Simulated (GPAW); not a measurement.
Cu3Pd:

```
CELL_PARAMETERS angstrom
3.69000 0.00000 0.00000
0.00000 3.69000 0.00000
0.00000 0.00000 3.69000
ATOMIC_POSITIONS crystal
Pd 0.00000 0.00000 0.00000
Cu 0.50000 0.50000 0.00000
Cu 0.50000 0.00000 0.50000
Cu 0.00000 0.50000 0.50000
```

```yaml
Program: GPAW 26.7.0
Task: single point
Functional: PBEsol
Potentials_or_basis: PAW data sets generated in the run's folder for this functional
Cutoff: 600 eV
Basis: pw
k_mesh: 7 × 7 × 7
Occupations: fermi-dirac, width 0.05 eV
Spin: no spin polarisation
```

On this cell: pressure -3.2 GPa; largest force zero by symmetry; band gap on the k mesh none (metal or under the smearing width).

The same run follows on a disturbed copy (atoms moved at random, drawn with an rms of 0.05 Å):

```
CELL_PARAMETERS angstrom
3.69000 0.00000 0.00000
0.00000 3.69000 0.00000
0.00000 0.00000 3.69000
ATOMIC_POSITIONS crystal
Pd 0.99602 0.00805 0.00156
Cu 0.50065 0.50391 0.00011
Cu 0.48824 0.99685 0.49479
Cu 0.99401 0.48020 0.49675
```

Problem. What changes?

Solution. The energy (extrapolated to zero smearing) moves by +9.7 meV/atom; pressure -2.7 GPa; largest force 0.667 eV/Å; band gap on the k mesh none (metal or under the smearing width).

Forces on the atoms (eV/Å):
```
Pd  -0.057 -0.591 -0.220
Cu  -0.137  0.028 -0.078
Cu   0.190 -0.092  0.172
Cu   0.004  0.655  0.127
```

Stress tensor (GPa, compression positive):
```
-2.95 -0.13  0.08
-0.13 -2.76  0.20
 0.08  0.20 -2.44
```

Caveats: with these Cu and Au data sets, volumes or pressures lay over 1.5 % or 2 GPa off other programs in two to four cells of ten.

Of two timed runs behind this (PBEsol single point; inputs of 4 atoms), the shorter took 37 s of wall time and the longer 5 min, on one thread of Arm Neoverse V2. The hosts were shared with other jobs.
